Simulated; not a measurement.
**What strain does to SnS (Cmcm)**

SnS (started from an entry of an open crystallographic database), relaxed with r2SCAN+rVV10. The symmetry is Cmcm (No. 63, orthorhombic); conventional cell a = 4.061 Å, b = 11.579 Å, c = 4.065 Å, 23.89 Å³ an atom. Around Sn lie 5 S at 2.57–2.89 Å; around S lie 5 Sn at 2.57–2.89 Å.

The axes x, y and z are those of this cell:
```
Sn S
1.0
     2.03032   -5.78955    0.00000
     2.03032    5.78955    0.00000
     0.00000    0.00000    4.06471
Sn S
2 2
Direct
  0.87475 0.12525 0.25000
  0.12525 0.87475 0.75000
  0.65244 0.34756 0.25000
  0.34756 0.65244 0.75000
```

Unstrained: With r2SCAN the valence top lies at k = (0.292, 0.293, 0) and the conduction bottom at Y, 0.330 eV higher; the smallest vertical gap, at k = (-1/2, -1/2, 1/3), is 0.979 eV. With HSE06 the valence top lies at k = (0.292, 0.293, 0) and the conduction bottom at Y, 0.568 eV higher; the smallest vertical gap, at k = (-1/2, -1/2, 1/3), is 1.125 eV. Meshes: r2SCAN 6×6×6, HSE06 4×4×4. Strains are changes of length per length. After each strain the atoms were relaxed again with r2SCAN+rVV10 within the symmetry that the strain leaves, so tilts or polar shifts that break it weren't tested; points keep the names that they have in the unstrained zone. (Simulation; spin polarisation is off.)

Changes of the least gap in eV (an overlap counts as a negative gap):

| strain | volume change (%) | space group | r2SCAN | HSE06 |
| --- | --- | --- | --- | --- |
| isotropic +2.62 % on every length | +8.1 | Cmcm | +0.560 | +0.589 |
| uniaxial +1.02 % along y | +1.0 | Cmcm | -0.004 | – |

Isotropic +2.62 % on every length. HSE06: the gap goes from 0.568 to 1.157 eV (+0.589 eV); the edges go from (0.292, 0.293, 0) → Y to (0.294, 0.296, 0) → Y.

Uniaxial +1.02 % along y, other directions held. r2SCAN: the gap goes from 0.330 to 0.326 eV (-0.004 eV).

Spin-orbit coupling is left out, which matters wherever the heavy atoms make up the band edges.

Where an edge lies off the special points, it is a point of the mesh or the k point where a search put PBE's edge or least direct gap, reused for the other functionals, whose own edges may lie a little apart.

Coordinates of k points refer to the reciprocal vectors of the primitive cell of the runs.

The meshes of the hybrids are coarse, so their gaps aren't converged to the digits shown.

Wall time of the runs with 4 atoms in the input: r2SCAN single point (3 runs), 4.2 to 12 s each; HSE06 single point (2 runs), 53 s to 2 min each. They ran on 4 threads of Arm Neoverse N1 or Intel Xeon 6975P-C (Granite Rapids). Launch command of the longest: `dft run input.yaml --threads 4 --pin off --max-ram 3686MiB --backend cpu --events-out ev --progress --plain --runs-dir out`. Each time covers all that its run computed. The hosts were shared with other jobs. The program was a development build.
